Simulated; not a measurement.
YAs, one cell by several methods

```yaml
crystal:
  lattice:
    - [0.00000, 2.91294, 2.91294]
    - [2.91294, 0.00000, 2.91294]
    - [2.91294, 2.91294, 0.00000]
  atoms:
    - { symbol: Y, position: [0.00000, 0.00000, 0.00000] }
    - { symbol: As, position: [0.50000, 0.50000, 0.50000] }
```

Atoms are numbered in the order listed.

The conventional cell has a = 5.826 Å, b = 5.826 Å, c = 5.826 Å, α = 90.00°, β = 90.00°, γ = 90.00°. Around Y (atom 1) lie 6 As at 2.91 Å. As (atom 2) has 6 Y at 2.91 Å as nearest neighbours.

The cell is the one relaxed in the Materials Project (mp-933), not relaxed further here; entries there can be hypothetical.

All numbers are computed: DFT, r2SCAN, PAW with the program's default frozen-core files, scalar-relativistic; DFT, r2SCAN, all-electron PAW with datasets made for the crystal, scalar-relativistic; DFT, r2SCAN, all-electron LAPW, scalar-relativistic.

For PAW: a Γ-centred 10×10×10 k mesh, Fermi–Dirac smearing of 0.05 eV, cutoff 500 eV, no spin polarisation; the PAW files were made with PBE, and the program remakes their frozen cores for this functional. The crystal-made all-electron datasets (AE datasets) take a cutoff of 300 eV at this cell. LAPW targets a basis error of 1 meV/atom. The runs share mesh, smearing and spin set-up. Plane-wave (PAW) pressures include the program's estimate of the Pulay term.

Stress and pressure are positive in compression.

Levels count from the Fermi level.

```json
{"quantity": "pressure (GPa)", "PAW": "-0.06", "AE datasets": "-0.07", "LAPW": "-0.07"}
{"quantity": "highest filled level at X (eV)", "PAW": "-0.174", "AE datasets": "-0.174", "LAPW": "-0.174"}
{"quantity": "lowest empty level at X (eV)", "PAW": "3.379", "AE datasets": "3.378", "LAPW": "3.378"}
{"quantity": "highest filled level at L (eV)", "PAW": "-2.110", "AE datasets": "-2.110", "LAPW": "-2.109"}
{"quantity": "lowest empty level at L (eV)", "PAW": "4.040", "AE datasets": "4.039", "LAPW": "4.039"}
```

Run times: 3 timed runs behind this (inputs of 2 atoms) took 19 to 28 s of wall time each, on one thread (processor not recorded). The program was a development build.
